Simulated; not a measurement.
Runs of the program on BaZn2As2. It takes space group I4/mmm (No. 139, tetragonal). The conventional cell has a = 4.108 Å, b = 4.108 Å, c = 13.622 Å, α = 90.00°, β = 90.00°, γ = 90.00°. Ba (site symmetry 4/mmm) is surrounded by 8 As at 3.46 Å and 8 Zn at 3.98 Å. As (site symmetry 4mm) is surrounded by 4 Zn at 2.55 Å. Zn (site symmetry -4m2) is surrounded by 4 As at 2.55 Å and 4 Zn at 2.90 Å. The cell is a database's computed one.

```csv
task,level,spin,cell,k mesh,smearing,points for each segment of the path,gap on the mesh (eV),pressure (GPa),relaxed volume (Å³/atom),largest force (eV/Å)
band structure,PBEsol,"SOC, no magnetisation",as given,7 × 7 × 7,fermi-dirac 0.05 eV,14,none,-1.5,-,0.20
relaxation of cell and atoms,BLYP+D4,off,relaxed,9 × 9 × 9,fermi-dirac 0.05 eV,-,-,0.0,23.30,-
single point,PBE,off,as given,9 × 9 × 9,gaussian 0.015 eV,-,none,1.7,-,0.39
band structure,LDA,"SOC, no magnetisation",as given,7 × 7 × 7,fermi-dirac 0.05 eV,14,none,-3.7,-,0.03
band structure,PBE,"SOC, no magnetisation",as given,7 × 7 × 7,fermi-dirac 0.05 eV,14,none,1.7,-,0.39
relaxation of cell and atoms,PBEsol,off,relaxed,9 × 9 × 9,fermi-dirac 0.05 eV,-,-,0.0,22.14,-
single point,PBE,off,as given,9 × 9 × 9,gaussian 0.011 eV,-,none,1.7,-,0.39
relaxation of cell and atoms,revPBE+D4,off,relaxed,9 × 9 × 9,fermi-dirac 0.05 eV,-,none,0.0,(b),0.01
relaxation of cell and atoms,BLYP+D3(BJ),off,relaxed,9 × 9 × 9,fermi-dirac 0.05 eV,-,none,0.0,(a),0.01
band structure,LDA,off,as given,9 × 9 × 9,fermi-dirac 0.05 eV,14,none,-3.7,-,0.03
band structure,PBEsol,off,as given,9 × 9 × 9,fermi-dirac 0.05 eV,14,none,-1.5,-,0.21
relaxation of cell and atoms,RPBE,off,relaxed,9 × 9 × 9,fermi-dirac 0.05 eV,-,-,0.0,24.43,-
```

Alike in all rows: potentials or basis built-in PAW; cutoff (eV) 420.

Q: Fill in the values left out.

A: (a) 22.46; (b) 22.55.

Caveats: the PAW data sets come from PBE, with cores solved anew for the run's functional, which leaves a small shift of forces and pressure (some runs); the plane-wave basis is chosen anew once the cell has moved, so the energies of steps on either side of that aren't comparable (some runs); pairwise dispersion overbinds metals, which lowers pressure and volume (some runs); spin-orbit coupling is left out, which moves the levels of the heavy elements (some runs).

A k mesh can miss the band edges, and rows without SOC leave out spin-orbit coupling on As, Ba.

A gap of «none» marks a metal or a gap under the smearing width.

Run times: 12 timed runs behind this (inputs of 5 atoms) took 3.5 to 93 s of wall time each (median 16 s), on 2 threads of AMD EPYC 9R45 (Zen 5) or Intel Xeon 6975P-C (Granite Rapids). Among them: PBE single point (2 runs), 3.5 to 5.3 s each; PBEsol band structure, 8.5 s; revPBE+D4 cell relaxation, 16 s; PBEsol cell relaxation, 18 s; LDA band structure with spin-orbit coupling, 84 s; PBEsol band structure with spin-orbit coupling, 93 s. Launch command: `dft run input.yaml --threads 2 --pin off --max-ram 5632MiB --backend cpu --events-out ev --progress --plain --runs-dir out`. Each time covers all that its run computed. The hosts were shared, and the program was a development build.
